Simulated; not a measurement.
Input and command of a calculation (plane waves; scalar-relativistic PAW potentials unless the input names others):

```yaml
crystal:
  lattice:
    - [2.4064074985, 0.0, 0.0]
    - [-1.2032037492, 2.0840100255, 0.0]
    - [0.0, 0.0, 8.5023755341]
  atoms:
    - { symbol: Cu, position: [0.0, 0.0, 0.0] }
    - { symbol: Cu, position: [0.3333333333, 0.6666666667, 0.25] }
    - { symbol: Cu, position: [0.0, 0.0, 0.5] }
    - { symbol: Cu, position: [0.6666666667, 0.3333333333, 0.75] }
basis:
  ecutwfc: 420
kpoints:
  mp_grid: { grid: [24, 24, 6] }
hamiltonian:
  xc: pbesol
scf:
  occupations: { method: gaussian, width: 0.1 }
  max_iter: 3
output:
  forces: true
  eigenvalues: true
  stress: true
```

```bash
dft run input.yaml --threads 1 --pin off --max-ram 2560MiB --backend cpu --events-out ev --progress --plain --runs-dir out
```

Abridged log:
```
Basis set: ecut = 420 eV, 815 PW (Γ), exchange–correlation on 36×36×120 points (8 copies of the dense FFT grid, shifted against one another)
Bands: 46, of which v1, the nominal top of the filled ones, is band 38 counted from 1 (37 counted from 0)
Symmetry: 24 space group operations
k-points: 244 of 3456
SCF iter   1: F=—  HF=-26354.878601 eV  |F-HF|=—  |Δ(HF+E_count)|=         —  Δρ=2.18e-2  dr2=1.03e-1  ethr=1.77e-3  ⟨swp⟩=5.3  Hψ=105863  notcnv=0
SCF iter   2: F=—  HF=-26354.855644 eV  |F-HF|=—  |Δ(HF+E_count)|=   2.30e-2  Δρ=5.40e-3  dr2=6.98e-3  ethr=1.35e-4  ⟨swp⟩=4.2  Hψ=68714  notcnv=0
SCF iter   3: F=—  HF=-26354.854203 eV  |F-HF|=—  |Δ(HF+E_count)|=   1.44e-3  Δρ=1.36e-3  dr2=4.42e-4  ethr=9.19e-6  ⟨swp⟩=3.1  Hψ=48877  notcnv=0
```

Question: Find the fault.

Answer: The fault is too few SCF iterations (scf.max_iter: not typed → 3, the first being the value of the sound run). Setting it back cures it. The log, from which this was withheld above, says: «Error: did not converge after 3 iterations: onsite_residual = 4.45e-4 (threshold 1.00e-7), under the density mixer `msr1`, which `scf.mixing.algorithm: auto` chose by the deck's other keys (type `scf.mixing.algorithm: msr1` to keep it); raise `scf.max_iter`, which need not help a stalled SCF, or adjust the mixing (`scf.mixing`) or, under a smearing, its width (`scf.occupations.width` …» The run stopped without converging. A reference run on usual settings, whose relaxation ended at this geometry, converged, and the end of its own relaxation has pressure 13.07 GPa, largest force 0.000 eV/Å, no gap on the mesh (its cell was held, or driven to that pressure on purpose).

It took 27 s on 1 thread of Intel(R) Xeon(R) Processor @ 2.70GHz, with other jobs on the host, peak memory 0.57 GiB.